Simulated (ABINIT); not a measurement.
HgTe:

```xyz
2
Lattice="-3.0456 3.0456 1.5594 3.0456 -3.0456 1.5594 3.0456 3.0456 -1.5594" Properties=species:S:1:pos:R:3 pbc="T T T"
Hg    0.0000    3.0456    0.7797
Te    0.0000    0.0000    0.0000
```

Measurements of this composition are mostly on another form, of space group No. 216.

```yaml
Program: ABINIT 10.8.3 (patched build)
Task: single point
Functional: PBEsol
Potentials_or_basis: JTH PAW PBE v2.0
Cutoff: 517 eV
k_mesh: 10 × 10 × 10
Occupations: fermi-dirac, width 0.05 eV
Spin: no spin polarisation
```

On this cell: pressure -3.3 GPa; largest force under 0.003 eV/Å; band gap on the k mesh none (metal or under the smearing width).

The same run follows on a disturbed copy (atoms moved at random, drawn with an rms of 0.05 Å):

```
Hg Te
1.0
    -3.04560    3.04560    1.55941
     3.04560   -3.04560    1.55941
     3.04560    3.04560   -1.55941
Hg Te
1 1
Direct
  0.75864 0.25433 0.50430
  0.99505 0.99696 0.99825
```

Task: What changes?

Result: The energy (extrapolated to zero smearing) moves by +0.4 meV/atom; pressure -3.3 GPa; largest force 0.041 eV/Å; band gap on the k mesh none (metal or under the smearing width).

Forces on the atoms (eV/Å):
```
Hg   0.001 -0.040 -0.003
Te  -0.001  0.040  0.003
```

Stress tensor (GPa, compression positive):
```
-4.78  0.00  0.00
 0.00 -4.66 -0.01
 0.00 -0.01 -0.36
```

Caveats: the PAW data sets were made with another functional, which shifts forces and pressure a little.

Cost: of two timed runs behind this (PBEsol single point; inputs of 2 atoms), the shorter needed 1.8 min of wall time and the longer 8.3 min, on one thread of Arm Neoverse V2. Launch command: `abinit run.abi > log 2>&1`. The hosts were shared, so the times are rough.
